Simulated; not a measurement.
**MoS2 with Ta replacing Mo: Gradients around a point defect**

Defect: Ta replacing Mo, cell charge -1, 54 atoms; a supercell of MoS2 (space group P6_3/mmc) built from an entry of the Crystallography Open Database (COD), with the ions relaxed around the defect (PBE).

Space group P-6m2 (No. 187); a = 9.4200, c = 12.5300 Å, γ = 120.00°.

| site | Wyckoff | site symmetry | x | y | z |
| --- | --- | --- | --- | --- | --- |
| Ta | 1a | -6m2 | 0.0000 | 0.0000 | 0.0000 |
| Mo2 | 6l | m.. | 0.0003 | 0.3348 | 0.0000 |
| Mo6 | 1c | -6m2 | 0.3333 | 0.6667 | 0.0000 |
| Mo8 | 1e | -6m2 | 0.6667 | 0.3333 | 0.0000 |
| Mo10 | 3k | mm2 | 0.1111 | 0.8889 | 0.5000 |
| Mo12 | 3k | mm2 | 0.1111 | 0.5555 | 0.5000 |
| Mo14 | 3k | mm2 | 0.4445 | 0.2222 | 0.5000 |
| S19 | 2g | 3m. | 0.0000 | 0.0000 | 0.3743 |
| S20 | 12o | 1 | 0.0000 | 0.3333 | 0.3744 |
| S24 | 2h | 3m. | 0.3333 | 0.6667 | 0.3744 |
| S26 | 2i | 3m. | 0.6667 | 0.3333 | 0.3743 |
| S28 | 6n | .m. | 0.1130 | 0.8870 | 0.8729 |
| S30 | 6n | .m. | 0.1113 | 0.5556 | 0.8742 |
| S32 | 6n | .m. | 0.4445 | 0.2222 | 0.8748 |

One atom of each set is listed.

Computed with an electronic-structure code: DFT, PBE, plane waves and PAW (field gradients read without the response of the frozen cores, which leaves them typically 4 to 6 % off), scalar-relativistic, 420 eV cutoff, Γ-centred 3×3×2 k-points, Fermi–Dirac smearing 0.01 eV, cell charge -1.

Conventions: |V_zz| ≥ |V_yy| ≥ |V_xx|, η = (V_xx − V_yy)/V_zz, C_Q = eQV_zz/h.

Moments used: Q(181Ta) = 3170 mb; Q(33S) = -69.40 mb; Q(95Mo) = -22.00 mb.

**Question.** List the sites by distance from the defect with their parameters.

**Answer.** The run is not spin-polarised.

| site | atoms alike | distance (Å) | to the next image (Å) | V_zz (10²¹ V/m²) | η | C_Q (MHz) |
| --- | --- | --- | --- | --- | --- | --- |
| Ta | 1 | 0.00 | 9.42 | -16.72 | 0.00 | -1282 |
| S28 | 6 | 2.44 | 8.04 | -5.53 | 0.64 | 9.29 |
| Mo2 | 6 | 3.15 | 6.27 | -6.52 | 0.63 | 3.47 |
| S32 | 6 | 3.95 | 6.72 | -4.80 | 0.01 | 8.05 |
| S19 | 2 | 4.69 | 7.84 | -5.19 | 0.00 | 8.71 |
| S30 | 6 | 5.05 | 5.05 | -5.07 | 0.09 | 8.51 |
| S24 | 2 | 7.18 | 7.18 | -5.17 | 0.00 | 8.68 |
| Mo12 | 3 | 7.89 | 7.89 | -7.27 | 0.00 | 3.87 |

The nearest sites are listed, then the nearest (where missing) and the farthest of each element: 8 of 14 sites, with |V_zz| up to 7.29 on the others.

In the pure host the sites of Mo and S aren't cubic and carry a gradient already, which isn't given here, so their values aren't the defect's effect alone.

The impurity has 6 S at 2.44 Å.

The defect repeats with the cell of 54 atoms, so it feels its images. S30, S24 and Mo12 lie about as near to a second image as to the first, so V_zz and η there (zeros too) aren't those beside a lone defect. The relaxation keeps the site symmetry -6m2 of the start, so the impurity can't leave its site; a start off the site could end lower. A uniform background compensates the cell's charge. Without spin–orbit coupling the gradients at and beside Ta can be off by some per cent, at some sites by more.

Cost: the run behind this (54 atoms in its input) took 59 s (wall time) on 4 threads of AMD EPYC 9R45 (Zen 5), with a peak memory of 6.1 GiB. Launch command: `dft run input.yaml --threads 4 --pin off --max-ram 8192MiB --backend cpu --events-out ev --progress --plain --runs-dir out`. The machine was shared, and the program was a development build.
